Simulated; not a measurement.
Runs of the program on ZrO2. The structure is tetragonal, space group P4_2/nmc (No. 137). Conventional cell: a = 3.596 Å, b = 3.596 Å, c = 5.177 Å, α = 90.00°, β = 90.00°, γ = 90.00°. Zr (site symmetry -4m2) is surrounded by 8 O at 2.08 to 2.37 Å. Around O (site symmetry 2mm) lie 4 Zr at 2.08 to 2.37 Å.

```csv
task,level,spin,cell,k mesh,cutoff (eV),points for each segment of the path,gap on the mesh (eV),pressure (GPa),relaxed volume (Å³/atom),largest force (eV/Å)
band structure,BLYP,off,as given,7 × 7 × 5,420,14,4.06,12.2,-,-
band structure,r2SCAN,off,as given,7 × 7 × 5,500,14,4.56,(b),-,0.06
band structure,revPBE,off,as given,7 × 7 × 5,420,14,4.05,8.6,-,0.04
relaxation of cell and atoms,BLYP,off,relaxed,7 × 7 × 5,420,-,4.04,0.0,11.98,-
band structure,PBEsol,"SOC, no magnetisation",as given,5 × 5 × 4,420,14,(a),-2.0,-,0.06
relaxation of cell and atoms,revPBE,off,relaxed,7 × 7 × 5,420,-,4.08,0.0,11.80,-
relaxation of cell and atoms,RPBE,off,relaxed,7 × 7 × 5,420,-,4.08,0.0,11.90,-
band structure,RPBE,off,as given,7 × 7 × 5,420,14,4.06,9.9,-,0.04
```

Alike in all rows: potentials or basis built-in PAW; smearing fermi-dirac 0.05 eV.

Question: Estimate the missing entries.

Answer: (a) 3.95; (b) 1.5.

Caveats: the PAW data sets come from PBE, with cores solved anew for the run's functional, which leaves a small shift of forces and pressure; odd divisions of the mesh miss points on the zone boundary, where band edges often lie, so the gap on the mesh can be too wide (some runs); the plane-wave basis is chosen anew once the cell has moved, so the energies of steps on either side of that aren't comparable (some runs).

A k mesh can miss the band edges, and rows without SOC leave out spin-orbit coupling on Zr.

Runs at the PBE level aren't shown here.

Time and hardware: 8 timed runs behind this (inputs of 6 atoms) took 2.9 to 34 s of wall time each (median 7 s), on 2 threads of Intel Xeon 6975P-C (Granite Rapids). For example: BLYP band structure, 2.9 s; RPBE band structure, 3 s; r2SCAN band structure, 5.4 s; revPBE cell relaxation, 8.6 s; RPBE cell relaxation, 9.2 s; PBEsol band structure with spin-orbit coupling, 34 s. This isn't a like-for-like benchmark. The hosts were shared with other jobs. The program was a development build.
